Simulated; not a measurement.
Point defect: Li interstitial in ZnS

All numbers below come from an electronic-structure code, DFT PBE, scalar-relativistic, plane waves, PAW. Settings: 420 eV cutoff, 2×2×2 k-mesh, Gaussian smearing of 0.01 eV, collinear spin in charge 0 alone.

Host crystal, relaxed:

```
CELL_PARAMETERS angstrom
1.92310 1.11030 9.44929
-1.92310 1.11030 9.44929
0.00000 -2.22061 9.44929
ATOMIC_POSITIONS crystal
Zn 0.99997 0.99997 0.99997
Zn 0.22225 0.22225 0.22225
Zn 0.44453 0.44453 0.44453
S 0.08330 0.08330 0.08330
S 0.52785 0.52785 0.52785
S 0.30543 0.30543 0.30543
```

Supercell of 30 atoms, rows in host cell vectors: -1 -1 2; 0 0 1; -3 2 1. Atoms relax at the host's cell from a start displaced at random by 0.06 Å near the defect, so other minima may exist. The cell is small, so energies carry finite-size errors of tenths of an eV. The host's Kohn–Sham gap is 2.06 eV.

Starting moments were lost in some runs.

Defect: Li interstitial, charge 0.

Command:

```bash
dft run input.yaml --threads 4 --pin off --max-ram 10240MiB --backend cpu --events-out ev --progress --plain --runs-dir out
```

The input:

```yaml
crystal:
  lattice:
    - [0.0, -6.6618213955, 0.0]
    - [0.0, -2.2206071318, 9.449287567]
    - [-9.61551094, -3.3309106977, 0.0]
  atoms:
    - { symbol: Zn, position: [0.6008074522, 1.001663826, 0.7927210072], spin: 0.111 }
    - { symbol: Zn, position: [0.8000340938, 0.9998977187, 0.4] }
    - { symbol: Zn, position: [0.2000340938, 0.9998977187, 0.6] }
    - { symbol: Zn, position: [0.4006112045, 1.0022167821, 0.2081214277], spin: 0.111 }
    - { symbol: Zn, position: [0.0148805525, 1.000754672, -0.001270979], spin: 0.111 }
    - { symbol: Zn, position: [0.3777461549, 0.6667615352, 0.8] }
    - { symbol: Zn, position: [0.5777461549, 0.6667615352, 0.4] }
    - { symbol: Zn, position: [0.9777461549, 0.6667615352, 0.6] }
    - { symbol: Zn, position: [0.1777461549, 0.6667615352, 0.2] }
    - { symbol: Zn, position: [0.7777461549, 0.6667615352, 0.0] }
    - { symbol: Zn, position: [0.1554679139, 0.3335962584, 0.8] }
    - { symbol: Zn, position: [0.3554679139, 0.3335962584, 0.4] }
    - { symbol: Zn, position: [0.7554679139, 0.3335962584, 0.6] }
    - { symbol: Zn, position: [0.9554679139, 0.3335962584, 0.2] }
    - { symbol: Zn, position: [0.5710633385, 0.3292736251, 0.0024027368], spin: 0.111 }
    - { symbol: S, position: [0.5103123185, 0.2556853366, 0.802637863], spin: 0.111 }
    - { symbol: S, position: [0.7167048922, 0.2498853235, 0.4] }
    - { symbol: S, position: [0.1167048922, 0.2498853235, 0.6] }
    - { symbol: S, position: [0.3210264726, 0.2359350447, 0.1984093336], spin: 0.111 }
    - { symbol: S, position: [0.9127157944, 0.2480902727, -0.0002974004], spin: 0.111 }
    - { symbol: S, position: [0.0721469014, 0.5835592957, 0.8] }
    - { symbol: S, position: [0.2721469014, 0.5835592957, 0.4] }
    - { symbol: S, position: [0.6721469014, 0.5835592957, 0.6] }
    - { symbol: S, position: [0.8721469014, 0.5835592957, 0.2] }
    - { symbol: S, position: [0.4721469014, 0.5835592957, 0.0] }
    - { symbol: S, position: [0.2945740438, 0.9162778686, 0.8] }
    - { symbol: S, position: [0.4945740438, 0.9162778686, 0.4] }
    - { symbol: S, position: [0.8945740438, 0.9162778686, 0.6] }
    - { symbol: S, position: [0.0945740438, 0.9162778686, 0.2] }
    - { symbol: S, position: [0.7038470663, 0.9149311279, 0.0100943103], spin: 0.111 }
    - { symbol: Li, position: [0.3016174245, 0.1180218786, -0.0055877769], spin: 0.111 }
  host:
    lattice:
      - [1.923102188, 1.1103035659, 9.449287567]
      - [-1.923102188, 1.1103035659, 9.449287567]
      - [0.0, -2.2206071318, 9.449287567]
    atoms:
      - { symbol: Zn, position: [0.9999659062, 0.9999659062, 0.9999659062] }
      - { symbol: Zn, position: [0.2222538451, 0.2222538451, 0.2222538451] }
      - { symbol: Zn, position: [0.4445320861, 0.4445320861, 0.4445320861] }
      - { symbol: S, position: [0.0832951078, 0.0832951078, 0.0832951078] }
      - { symbol: S, position: [0.5278530986, 0.5278530986, 0.5278530986] }
      - { symbol: S, position: [0.3054259562, 0.3054259562, 0.3054259562] }
basis:
  ecutwfc: 420
  xc_grid: 2
kpoints:
  mp_grid: { grid: [2, 2, 2], shift: [0.0, 0.0, 0.0] }
hamiltonian:
  xc: pbe
scf:
  occupations: { method: gaussian, width: 0.01 }
output:
  forces: true
  stress: false
  eigenvalues: true
  populations: true
  charged_corrections:
    defect_position: [0.3, 0.125, 0.0]
    epsilon: [[9.1423, 0.0, 0.0], [0.0, 9.1423, 0.0], [0.0, 0.0, 9.5498]]
  write_density: true
  write_potential: true
  elf: true
  volumetric_format: npy
magnetization:
  spin_polarized: true
relax:
  adjacent_minimum: "off"
  f_tol: 0.025
  max_steps: 45
```

From the output:

```
Warning: RAYON_NUM_THREADS=4 ignored (pool sized by the plan → 4); use --threads N
Crystal: 31 atoms, lattice volume = 605.291 Å³
Basis set: ecut = 420 eV, 11811 PW (Γ), exchange–correlation on 90×144×144 points (8 copies of the dense FFT grid, shifted against one another)
Bands: 168, of which v1, the nominal top of the filled ones, is band 137 counted from 1 (136 counted from 0)
Symmetry: 1 space group operations
Space group: P1 (ITA 1), of the structure as read, at distance tolerance 8.5e-5 Å
k-points: 8
relax step   1: F+E_penalty+E_count = -63544.15156957 eV  Δ(F+E_penalty+E_count) = +0.000e0 eV  max|allowed force component| = 1.494e0 eV/Å  Δτ_max = 0.0000 Å
relax step   2: F+E_penalty+E_count = -63544.57755554 eV  Δ(F+E_penalty+E_count) = -4.260e-1 eV  max|allowed force component| = 7.287e-1 eV/Å  Δτ_max = 0.1541 Å
relax step   3: F+E_penalty+E_count = -63544.72234813 eV  Δ(F+E_penalty+E_count) = -1.448e-1 eV  max|allowed force component| = 5.047e-2 eV/Å  Δτ_max = 0.1370 Å
relax step   4: F+E_penalty+E_count = -63544.72486949 eV  Δ(F+E_penalty+E_count) = -2.521e-3 eV  max|allowed force component| = 1.321e-2 eV/Å  Δτ_max = 0.0397 Å
SCF converged after 7 iterations
Free energy (F): -63544.724869 eV
E sigma→0 (E₀):  -63544.724557 eV
Fermi energy:    8.779313 eV
```

The relaxation gained 0.57 eV in 4 steps. Time: 3.1 min on 4 threads of Arm Neoverse V2 (shared host), peak memory 3 GiB.